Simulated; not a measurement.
## KTaO3: competing structures

All numbers below come from an electronic-structure code, DFT PBE, scalar-relativistic, plane waves, PAW. Settings: cutoff 420 eV, Γ-centred meshes spaced at most about 0.3 Å⁻¹, and about 0.25 Å⁻¹ or finer for metals (2π included), Gaussian smearing. Spin is collinear in cells that carry moments; the others ran without spin or lost their moments.

Energies over the elements count from the elements' standard structures at the same level (O₂ as a molecule), with no fitted energy shifts.

Temperature and zero-point effects are left out. Larger cells and other orderings weren't all tried, so the list isn't exhaustive. These runs have no spin–orbit coupling, which can matter for Ta. Kohn–Sham gaps at this level usually fall short of measured ones. The zero gap of P4/mmm may come from the functional, which often closes small gaps. Another magnetic order may lie lower.

Invented guesses and database cells were relaxed alike, and ends that match in structure, energy and magnetic state were merged. ΔE counts from the first row. Coordination counts O atoms around K and Ta (those within 1.25 times the shortest such distance or 1.15 times the sum of covalent radii, 1.27 where that leaves under three; a plus sign parts nearer from farther groups; the shortest distance is added where it exceeds 1.18 times the sum of covalent radii). The ends were matched against large subsets of the Crystallography Open Database and the Materials Project, so a missing match doesn't prove that a structure is unreported.

```
#           reached from               type and space group  atoms  Å³/atom           coordination  ΔE (meV/atom)  gap on mesh (eV)                                        moments  in databases                                           checks
1  a measured cell (COD)  cubic perovskite, Pm-3m (No. 221)      5     13.0             K 12, Ta 6              0              2.16                                           none           COD  imaginary modes on a 2×2×2 q mesh (to 81i cm⁻¹)
2            random cell                     I4mm (No. 107)      5     17.9              K 4, Ta 5            136              2.25                                           none      no match                                                -
3            random cell                   P4/mmm (No. 123)      5     18.2            K 4+8, Ta 2           2040              0.00                                           none      no match                                                -
4            random cell                   P6/mmm (No. 191)      5     21.4  K 6, Ta 12 from 3.6 Å           4935              0.00  opposed, unequal moments (Ta +2.1, O -0.4 μB)      no match                                                -
```

The lowest: Space group Pm-3m (No. 221), cubic, a = 4.024 Å. K has 12 O at 2.85 Å and 8 Ta at 3.49 Å; around Ta lie 6 O at 2.01 Å and 8 K at 3.49 Å; O is surrounded by 2 Ta at 2.01 Å, 4 K at 2.85 Å and 8 O at 2.85 Å. Its energy over the elements is −2.658 eV/atom. It is a structure that the Crystallography Open Database (COD) lists.

```cif
data_structure
_symmetry_space_group_name_H-M 'Pm-3m'
_symmetry_Int_Tables_number 221
_cell_length_a 4.0244
_cell_length_b 4.0244
_cell_length_c 4.0244
_cell_angle_alpha 90.000
_cell_angle_beta 90.000
_cell_angle_gamma 90.000
_cell_volume 65.18
loop_
_atom_site_label
_atom_site_type_symbol
_atom_site_symmetry_multiplicity
_atom_site_Wyckoff_symbol
_atom_site_fract_x
_atom_site_fract_y
_atom_site_fract_z
_atom_site_occupancy
K1 K 1 b 0.50000 0.50000 0.50000 1
Ta1 Ta 1 a 0.00000 0.00000 0.00000 1
O1 O 3 d 0.50000 0.00000 0.00000 1
```

The second: Space group I4mm (No. 107), tetragonal, a = 3.793 Å, c = 12.435 Å. K has 4 O at 2.81 Å, 1 Ta at 3.54 Å, 8 O at 3.57–3.71 Å, 4 Ta at 3.79 Å and 4 K at 3.79 Å; around Ta lie 1 O at 1.83 Å, 4 O at 1.97 Å, 1 K at 3.54 Å, 4 K at 3.79 Å and 4 Ta at 3.79 Å; O on a site of symmetry 2mm has 2 Ta at 1.97 Å; around O on a site of symmetry 4mm lie 1 Ta at 1.83 Å and 4 K at 2.81 Å. Counting O atoms around K and Ta, the first has K 12, Ta 6 and the second has K 4, Ta 5. Cells relaxed within their symmetry can be saddle points.

```xyz
5
Lattice="-1.8964 1.8964 6.2176 1.8964 -1.8964 6.2176 1.8964 1.8964 -6.2176" Properties=species:S:1:pos:R:3 pbc="T T T"
K     0.0000    0.0000    7.5541
Ta    0.0000    0.0000   11.0926
O     1.8964    0.0000    4.3599
O     0.0000    1.8964    4.3599
O     0.0000    0.0000    0.4845
```

Some types were kept out of the candidates beforehand, so the set may lack a known form.
